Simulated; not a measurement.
Space group Pm-3m (No. 221). a = 4.275 Å, b = 4.275 Å, c = 4.275 Å, α = 90.00°, β = 90.00°, γ = 90.00°
```csv
atom,site,symmetry,x,y,z
Cs,1b,m-3m,0.5000,0.5000,0.5000
Au,1a,m-3m,0.0000,0.0000,0.0000
```

Equation of state of this CsAu structure (not necessarily the ground state), with shape and atoms relaxed at each volume where symmetry leaves them free. These are results of an electronic-structure code, DFT r2SCAN, scalar-relativistic, plane waves, PAW, not measurements.

Settings: cutoff 500 eV, Γ-centred mesh 6×6×6 on the computed 2-atom cell, Gaussian smearing of 0.02 eV; no spin polarisation.

```json
{"V (Å³/atom)": "36.717", "E − E(largest V) (meV/atom)": "1.61", "P (GPa)": "1.01", "gap on mesh (eV)": "1.24"}
{"V (Å³/atom)": "37.889", "E − E(largest V) (meV/atom)": "-3.74", "P (GPa)": "0.46", "gap on mesh (eV)": "1.28"}
{"V (Å³/atom)": "39.061", "E − E(largest V) (meV/atom)": "-5.39", "P (GPa)": "0.00", "gap on mesh (eV)": "1.32"}
{"V (Å³/atom)": "40.233", "E − E(largest V) (meV/atom)": "-3.98", "P (GPa)": "-0.38", "gap on mesh (eV)": "1.36"}
{"V (Å³/atom)": "41.405", "E − E(largest V) (meV/atom)": "0.00", "P (GPa)": "-0.70", "gap on mesh (eV)": "1.39"}
```

Fit a third-order Birch–Murnaghan equation to E(V).

V0 = 39.07 Å³/atom, B0 = 14 GPa, B0' = 5.0.

Spin-orbit coupling is left out, which matters for the bands of heavy elements.

Wall times with 2 atoms in the input, where recorded: r2SCAN single point (4 runs), 10 to 11 s each; r2SCAN cell relaxation, 40 s. They ran on one thread of Intel Xeon at 2.5 GHz (Skylake/Cascade Lake). Each time covers all that its run computed. The hosts were shared, and the program was a development build.
